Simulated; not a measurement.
All numbers below come from DFT PBE, scalar-relativistic, plane waves, PAW.

Structure of LiC:

```yaml
crystal:
  lattice:
    - [-1.81431, 2.41519, 2.68485]
    - [1.81431, -2.41519, 2.68485]
    - [1.81431, 2.41519, -2.68485]
  atoms:
    - { symbol: Li, position: [0.73804, 0.23804, 0.50000] }
    - { symbol: Li, position: [0.26196, 0.76196, 0.50000] }
    - { symbol: C, position: [0.13020, 0.00000, 0.13020] }
    - { symbol: C, position: [0.86980, 0.00000, 0.86980] }
```

Plane waves to 420 eV, a k mesh through Γ of 8×8×8 on the computed 4-atom cell and Gaussian smearing (0.02 eV); no spin polarisation.

Levels along Γ–X–F2 | Σ0–Γ–Y0 | U0–X | Γ–R–W–S–Γ–T–W, in eV from a zero inside the gap, sorted by energy at each point. Points in fractions of the primitive reciprocal vectors: Γ (0.000 0.000 0.000), X (0.500 0.500 -0.500), F2 (0.364 0.636 -0.364), Σ0 (-0.364 0.364 0.364), Y0 (0.452 -0.452 0.452), U0 (0.548 0.452 -0.452), R (0.000 0.500 0.000), W (0.250 0.250 0.250), S (0.500 0.000 0.000), T (0.000 0.000 0.500).
```csv
point,"k (1/Å, with 2π)",band 4,band 5,band 6,band 7,band 8,band 9,band 10
Γ,0.000,-3.89,-3.50,-2.02,-1.92,1.66,4.80,6.05
-,0.585,-4.91,-3.88,-2.37,-1.93,3.62,5.36,6.54
X,1.170,-5.63,-3.75,-2.77,-2.51,5.54,6.00,6.03
-,1.405,-5.52,-3.69,-3.09,-2.41,5.49,5.64,5.79
F2,1.641,-5.21,-3.61,-3.52,-2.33,4.47,5.16,5.43
Σ0,1.641,-5.21,-3.61,-3.52,-2.33,4.47,5.16,5.43
-,2.271,-4.12,-3.83,-2.63,-2.45,2.75,3.24,5.47
Γ,2.902,-3.89,-3.50,-2.02,-1.92,1.66,4.80,6.05
-,3.490,-5.46,-3.02,-2.24,-1.83,3.66,4.70,6.01
Y0,4.078,-5.65,-3.73,-2.75,-2.44,5.53,5.91,5.93
U0,4.078,-5.65,-3.73,-2.75,-2.44,5.53,5.91,5.93
-,4.140,-5.64,-3.74,-2.77,-2.49,5.54,5.98,6.01
X,4.202,-5.63,-3.75,-2.77,-2.51,5.54,6.00,6.03
Γ,4.202,-3.89,-3.50,-2.02,-1.92,1.66,4.80,6.05
-,4.725,-4.19,-3.81,-2.47,-2.18,2.24,4.31,6.40
R,5.247,-4.42,-4.38,-2.50,-2.49,1.87,5.66,6.66
-,5.573,-4.72,-4.19,-2.87,-2.04,2.17,4.71,7.49
W,5.898,-4.94,-3.79,-3.40,-1.66,2.48,4.20,8.03
-,6.331,-5.43,-3.18,-2.91,-1.79,3.23,3.99,7.83
S,6.763,-5.75,-2.60,-2.28,-2.11,3.81,4.47,6.89
-,7.201,-5.08,-2.71,-2.23,-2.10,2.80,4.67,6.50
Γ,7.638,-3.89,-3.50,-2.02,-1.92,1.66,4.80,6.05
-,8.180,-4.75,-3.04,-2.62,-2.13,2.75,3.13,6.96
T,8.721,-5.05,-3.60,-3.07,-1.85,1.83,3.83,8.58
-,9.014,-5.00,-3.70,-3.25,-1.74,2.14,4.01,8.26
W,9.306,-4.94,-3.79,-3.40,-1.66,2.48,4.20,8.03
```

Cost: 1 run of about 2.2 core-minutes, on Intel Xeon Processor @ 2.50GHz (Skylake/Cascade Lake) (shared hosts).